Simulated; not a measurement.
# NiTe (P6_3/mmc): equation of state

How stiff is NiTe (P6_3/mmc)? Energies and pressures are computed at volumes on both sides of the relaxed cell and fitted.

Program: an electronic-structure code. Level of theory: DFT PBE, scalar-relativistic, plane waves, PAW. These are calculated values, not measurements.

## 1. The starting structure

It takes space group P6_3/mmc (No. 194, hexagonal). Conventional cell: a = 4.029 Å, b = 4.029 Å, c = 5.288 Å, α = 90.00°, β = 90.00°, γ = 120.00°. Ni (site symmetry -3m) has 2 Ni at 2.64 Å and 6 Te at 2.68 Å as nearest neighbours. Te (site symmetry -6m2) has 6 Ni at 2.68 Å as nearest neighbours.

As a file:

```
CELL_PARAMETERS angstrom
4.02913 0.00000 0.00000
-2.01457 3.48933 0.00000
0.00000 0.00000 5.28837
ATOMIC_POSITIONS crystal
Ni 0.00000 0.00000 0.00000
Ni 0.00000 0.00000 0.50000
Te 0.33333 0.66667 0.25000
Te 0.66667 0.33333 0.75000
```

This cell comes from an earlier session at PBE: 18.587 Å³/atom at 0.00 GPa, on a 10×10×6 mesh.

Volume factors to run: 0.980, 1.020, 0.960, 1.040.

## 2. Volume × 0.980

Contents of input.yaml:

```yaml
crystal:
  lattice:
    - [4.0020889228, 0.0, 0.0]
    - [-2.0010444614, 3.4659106754, 0.0]
    - [0.0, 0.0, 5.25287182]
  atoms:
    - { symbol: Ni, position: [0.0, 0.0, 0.0] }
    - { symbol: Ni, position: [0.0, 0.0, 0.5] }
    - { symbol: Te, position: [0.3333333333, 0.6666666667, 0.25] }
    - { symbol: Te, position: [0.6666666667, 0.3333333333, 0.75] }
basis:
  ecutwfc: 420
  ecutrho_ratio: 4
kpoints:
  mp_grid: { grid: [10, 10, 6] }
hamiltonian:
  xc: pbe
scf:
  occupations: { method: gaussian, width: 0.05 }
output:
  forces: true
  stress: true
  eigenvalues: true
relax:
  f_tol: 0.01
  max_steps: 40
  cell: { stress_tol: 0.1, fix: [volume] }
```

Run with:

```
dft run input.yaml --threads 2 --pin off --max-ram 5120MiB --backend cpu --events-out ev --progress --plain --runs-dir out
```

The log of the run (excerpt; [...] marks lines left out):

```text
Warning: RAYON_NUM_THREADS=2 ignored (pool sized by the plan → 2); use --threads N
[...]
Pseudopotentials: kind: paw
Pseudopotential: Ni, paw, valence charge 18, recommended cutoff 420 eV (normal), Ni.paw
Pseudopotential: Te, paw, valence charge 16, recommended cutoff 420 eV (normal), Te.paw
Functional definition: PBE
[...]
Crystal: 4 atoms, lattice volume = 72.862 Å³
Basis set: ecut = 420 eV, 1421 PW (Γ), exchange–correlation on 54×54×72 points (8 copies of the dense FFT grid, shifted against one another)
Bands: 41, of which v1, the nominal top of the filled ones, is band 34 counted from 1 (33 counted from 0)
Symmetry: 24 space group operations
Space group: P63/mmc (ITA 194), of the structure as read, at distance tolerance 4.2e-5 Å
k-points: 56 of 600
[...]
SCF iter   1: F=—  HF=-25640.051904 eV  |F-HF|=—  |Δ(HF+E_count)|=         —  Δρ=1.57e-3  dr2=8.78e-4  ethr=1.77e-3  ⟨swp⟩=6.3  Hψ=8883  notcnv=0  defer=21
[...]
relax step   1: F+E_penalty+E_count = -25640.05179936 eV  Δ(F+E_penalty+E_count) = +0.000e0 eV  max|allowed force component| = 1.012e-17 eV/Å  Δτ_max = 0.0000 Å  P = +2.137 GPa  Ω = 72.862 Å³  fix = [volume]  reactions: volume +2.137 GPa  (7 SCF iters, dr2 threshold 1.00e-7 eV, accepted)
[...]
SCF converged after 5 iterations
Free energy (F): -25640.051842 eV
[...]
E sigma→0 (E₀):  -25640.049608 eV
Entropy (-TS):   -0.004467 eV (-1.117 meV/atom)
Fermi energy:    14.911690 eV
[...]
--- Forces (eV/Å), atoms counted from 1 ---
  atom   1  Ni     0.00000000     0.00000000     0.00000000
  atom   2  Ni     0.00000000     0.00000000    -0.00000000
  atom   3  Te     0.00000000     0.00000000    -0.00000000
  atom   4  Te    -0.00000000    -0.00000000     0.00000000
[...]
--- Stress (GPa, compression-positive) ---
        2.142523       0.000000      -0.000000
        0.000000       2.142523      -0.000000
       -0.000000      -0.000000       2.102474
  P = ⅓ Tr σ = 2.1292 GPa (21.292 kbar)
--- Band table (eV; the first three rows and the last of 56) ---
[...]
--- Relaxed structure (2 steps of the walk, 2 accepted, 1 SCFs on fresh bases) ---
  F+E_penalty+E_count = -25640.05184179 eV   max|allowed force component| = 1.648e-17 eV/Å   (the final SCF, on the basis selected at the relaxed cell)
  cell:  # Å, volume = 72.8620 Å³
    - [4.003942150625212, 0.0, 0.0]
    - [-2.001971075312606, 3.4675156177247324, 0.0]
    - [0.0, 0.0, 5.248010353561792]
  atoms:
    - { symbol: Ni, position: [-2.788014325645443e-35, 8.356874575577777e-36, 0.0] }
    - { symbol: Ni, position: [-2.740499616390292e-35, 9.369829069587204e-36, 0.5000000000000001] }
    - { symbol: Te, position: [0.33333333333333337, 0.6666666666666669, 0.25000000000000006] }
    - { symbol: Te, position: [0.6666666666666667, 0.33333333333333337, 0.7500000000000001] }
```

It took 16 s on 2 threads of Intel Xeon at 2.70GHz, shared host; peak memory 0.49 GiB.

Step by step:

```tsv
step	energy from step 1 (meV/atom)	largest force component (eV/Å)	pressure (GPa)	volume (Å³/atom)
1	0.0	0.000	2.14	18.215
2	0.0	0.000	2.13	18.215
3	0.0	0.000	2.13	18.215
```

Step 1 is the start. Step 3 repeats the geometry before it on a plane-wave basis chosen anew for the final cell, which leaves the energy as it was.

This gives: volume 18.215 Å³/atom, pressure 2.13 GPa, a metal on this mesh.

## 3. At 1.020 of the relaxed volume

Edit input.yaml of step 2 so:

```diff
@@ -2,5 +2,5 @@
   lattice:
-    - [4.0020889228, 0.0, 0.0]
-    - [-2.0010444614, 3.4659106754, 0.0]
-    - [0.0, 0.0, 5.25287182]
+    - [4.0558146481, 0.0, 0.0]
+    - [-2.027907324, 3.5124385183, 0.0]
+    - [0.0, 0.0, 5.3233885811]
   atoms:
```

Run with:

```
dft run input.yaml --threads 2 --pin off --max-ram 5120MiB --backend cpu --events-out ev --progress --plain --runs-dir out
```

The log of the run (excerpt; [...] marks lines left out):

```text
Warning: RAYON_NUM_THREADS=2 ignored (pool sized by the plan → 2); use --threads N
[...]
[... 4 set-up lines as earlier in the session ...]
[...]
Crystal: 4 atoms, lattice volume = 75.836 Å³
Basis set: ecut = 420 eV, 1457 PW (Γ), exchange–correlation on 60×60×72 points (8 copies of the dense FFT grid, shifted against one another)
Bands: 41, of which v1, the nominal top of the filled ones, is band 34 counted from 1 (33 counted from 0)
[... 2 set-up lines as earlier in the session ...]
k-points: 56 of 600
[...]
SCF iter   1: F=—  HF=-25640.052585 eV  |F-HF|=—  |Δ(HF+E_count)|=         —  Δρ=1.56e-3  dr2=9.38e-4  ethr=1.77e-3  ⟨swp⟩=6.4  Hψ=8946  notcnv=0  defer=26
[...]
       -0.000000      -1.910059      -0.000000
       -0.000000      -0.000000      -1.875103
  P = ⅓ Tr σ = -1.8984 GPa (-18.984 kbar)
--- Band table (eV; the first three rows and the last of 56) ---
[...]
--- Relaxed structure (2 steps of the walk, 2 accepted, 1 SCFs on fresh bases) ---
  F+E_penalty+E_count = -25640.05251692 eV   max|allowed force component| = 3.469e-18 eV/Å   (the final SCF, on the basis selected at the relaxed cell)
  cell:  # Å, volume = 75.8359 Å³
    - [4.053747824600157, -2.8852794142769218e-11, 3.826341950136704e-20]
    - [-2.026873912275091, 3.5106485966540673, -1.9131709750448704e-20]
    - [5.0221982048097734e-20, -1.5744069971756584e-33, 5.328818277247201]
  atoms:
    - { symbol: Ni, position: [-1.0086943561729526e-35, -3.61260976371555e-35, -1.6487664487430999e-37] }
    - { symbol: Ni, position: [-1.0532429383367696e-35, -3.6697261236160195e-35, 0.4999999999999999] }
    - { symbol: Te, position: [0.33333333333333326, 0.6666666666666666, 0.24999999999999994] }
    - { symbol: Te, position: [0.6666666666666667, 0.3333333333333332, 0.7499999999999999] }
```

Wall time 18 s (2 threads of Intel Xeon at 2.70GHz, shared host); peak memory 0.5 GiB.

Step by step:

```tsv
step	energy from step 1 (meV/atom)	largest force component (eV/Å)	pressure (GPa)	volume (Å³/atom)
1	0.0	0.000	-1.91	18.959
2	0.0	0.000	-1.90	18.959
3	0.0	0.000	-1.90	18.959
```

Step 1 is the start. Step 3 repeats the geometry before it on a plane-wave basis chosen anew for the final cell, which leaves the energy as it was. The run keeps the 24 symmetry operations that it found, so it can't reach a distortion that breaks them.

In short: volume 18.959 Å³/atom, pressure -1.90 GPa, a metal on this mesh.

[end of part 1 of 2]
